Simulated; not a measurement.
The system is NbRh.

```
Rh Nb
1.0
     4.51000    0.00000    0.00000
     0.00000    2.81300    0.00000
     0.00000    0.00000    4.80800
Rh Nb
2 2
Direct
  0.75000 0.50000 0.32800
  0.25000 0.50000 0.67200
  0.75000 0.00000 0.81800
  0.25000 0.00000 0.18200
```

Base run:

- Program: an electronic-structure code
- Functional: r2SCAN
- Potentials or basis: built-in PAW
- Cutoff: 500 eV (not typed: the program's choice for these potentials)
- k mesh: 5 × 7 × 5
- Occupations: fermi-dirac, width 0.05 eV
- Spin: no spin polarisation
- Hubbard terms: Nb d U = 8 eV, Rh d U = 8 eV

Its results: band gap on the k mesh none (metal or under the smearing width); pressure 33.7 GPa; largest force 0.856 eV/Å.

Task: After a change of settings the same cell gave: band gap on the k mesh none (metal or under the smearing width); pressure 7.8 GPa; largest force 0.789 eV/Å. Which change was it?
A. hubbard terms from Nb d U = 8 eV, Rh d U = 8 eV to none; hubbard projectors from ortho-atomic (the default) to none
B. hubbard terms from Nb d U = 8 eV, Rh d U = 8 eV to Nb d U = 2 eV, Rh d U = 2 eV
C. hubbard terms from Nb d U = 8 eV, Rh d U = 8 eV to Nb d U = 5 eV, Rh d U = 5 eV

Result: B.

Caveats: U without spin polarisation on a metal has little footing; the PAW data sets come from PBE, with cores solved anew for the run's functional, which leaves a small shift of forces and pressure; the U is typed as a test and isn't derived for this compound; the pressure on the cell as given is tens of GPa (some runs).

Wall-clock times with 4 atoms in the input: r2SCAN single point, 5.3 s; r2SCAN+U single point (6 runs), 7.4 to 13 s each. They ran on 2 threads of Arm Neoverse V2. Launch command: `dft run input.yaml --threads 2 --pin off --max-ram 5632MiB --backend cpu --events-out ev --progress --plain --runs-dir out`. This isn't a like-for-like benchmark. The hosts were shared with other jobs. The program was a development build.
